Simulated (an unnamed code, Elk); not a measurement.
Fe L3-edge absorption of FeCo

```
Fe Co
1.0
     2.85700    0.00000    0.00000
     0.00000    2.85700    0.00000
     0.00000    0.00000    2.85700
Fe Co
1 1
Direct
  0.50000 0.50000 0.50000
  0.00000 0.00000 0.00000
```

Atoms are numbered in the order listed.

The geometry is COD entry 9004229, unchecked; take it as a test cell.

Runs of this kind can end on a higher state of the open shell or of the magnetic order, so this needn't be the ground state of the method.

All numbers below come from DFT, PBE, all-electron APW+lo, Dirac cores, scalar-relativistic bands with second-variational spin-orbit coupling (Elk 11.2.3 with local patches).

Settings: a Γ-centred 10×10×10 k mesh, Fermi–Dirac smearing of 0.272 eV, R·Kmax = 8 on the mean sphere radius, lmax = 10, spin-polarised from start moments Fe1 up, Co2 up, magnetisation along z, ending with a spin moment of 4.28 μB in the cell; the unnamed code's LAPW agrees with Elk's plain run of this crystal in finding no gap and within 0.2 μB a magnetic atom in the moment (where the two part, Elk's levels and gaps are left out); second-variational spin–orbit splittings of p shells run somewhat low.

The Fe 2p shell is put among the bands by a local orbital, and Im ε is summed over dipole transitions between independent particles: no core hole and no many-body shifts, Lorentzian width 0.27 eV, then smoothed by a Gaussian of σ = 0.45 eV. The mean is that of the xx, yy and zz components. Energies count from the threshold (the core level to the lowest empty state), 687 eV on the Kohn–Sham scale; measured edges lie higher. Transitions from the deeper spin–orbit partner start 12.7 eV higher and lie outside the range shown. Heights depend on the basis, and the smearing of the occupations adds weight just under the threshold. Peak positions grow less certain, by 1 to 2 eV, past some 12 eV over an onset, and fine ripples come from the finite k mesh.

Intensity scaled to 100 at the maximum of the mean:

```
E − threshold (eV)  mean
              -1.4     4
              -0.6    13
               0.2    47
               1.0    95
               1.9    86
               2.7    44
               3.5    25
               4.3    17
               5.2    12
               6.0     9
               6.8     9
               7.7    14
               8.5    16
               9.3    14
              10.1    14
              11.0    13
```

Question: List the distinct peaks of the mean spectrum (prominence of 5 units or more within this range), on the full energy grid.

Answer: 1.4 eV (100).

Wall time with 2 atoms in the input (unnamed code, 48 s on one thread of Arm Neoverse V1) covers all that its run computed. The hosts were shared, and the unnamed code was a development build.
